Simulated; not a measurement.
Runs of the program on ZrPbO3. It takes space group Pm-3m (No. 221, cubic). Conventional cell: a = 4.209 Å, b = 4.209 Å, c = 4.209 Å, α = 90.00°, β = 90.00°, γ = 90.00°. Pb (site symmetry m-3m) has 12 O at 2.98 Å as nearest neighbours. Around Zr (site symmetry m-3m) lie 6 O at 2.10 Å. O (site symmetry 4/mmm) has 2 Zr at 2.10 Å as nearest neighbours. The cell is a database's computed one.

```tsv
level	U	hubbard projectors	double counting	gap on the mesh (eV)	pressure (GPa)
r2SCAN+U	Zr d U = 4 eV	ortho-atomic (the default)	fll (the default)	2.67	-3.6
r2SCAN	-	-	-	2.73	-5.6
r2SCAN+U	Zr d U = 1 eV	ortho-atomic (the default)	fll (the default)	2.72	-5.1
r2SCAN+U	Zr d U = 3 eV	ortho-atomic (the default)	fll (the default)	2.68	(a)
r2SCAN+U	Zr d U = 5 eV	ortho-atomic (the default)	fll (the default)	2.65	-3.0
r2SCAN+U	Zr d U = 2 eV	ortho-atomic (the default)	fll (the default)	2.70	(b)
r2SCAN+U	Zr d U = 8 eV	ortho-atomic (the default)	fll (the default)	2.60	-1.0
r2SCAN+U	Zr d U = 6 eV	ortho-atomic (the default)	fll (the default)	2.63	-2.4
```

Alike in all rows: task projected density of states; potentials or basis built-in PAW; no spin polarisation; cell as given; k mesh 6 × 6 × 6; cutoff (eV) 500; smearing fermi-dirac 0.05 eV.

Estimate the missing entries.

(a) -4.1; (b) -4.7.

Caveats: spin-orbit coupling is left out, which as a rule narrows the gap of such compounds by several tenths of an eV; the PAW data sets come from PBE, with cores solved anew for the run's functional, which leaves a small shift of forces and pressure; the density of states is complete only up to the lowest level of the last band computed.

A k mesh can miss the band edges, and the runs leave out spin-orbit coupling on Pb, Zr.

Time and hardware: 8 timed runs behind this (inputs of 5 atoms) took 7.2 to 9.4 s of wall time each (median 8.6 s), on 2 threads of Arm Neoverse V1. Launch command: `dft run input.yaml --threads 2 --pin off --max-ram 5632MiB --backend cpu --events-out ev --progress --plain --runs-dir out`. The hosts were shared, and the program was a development build.
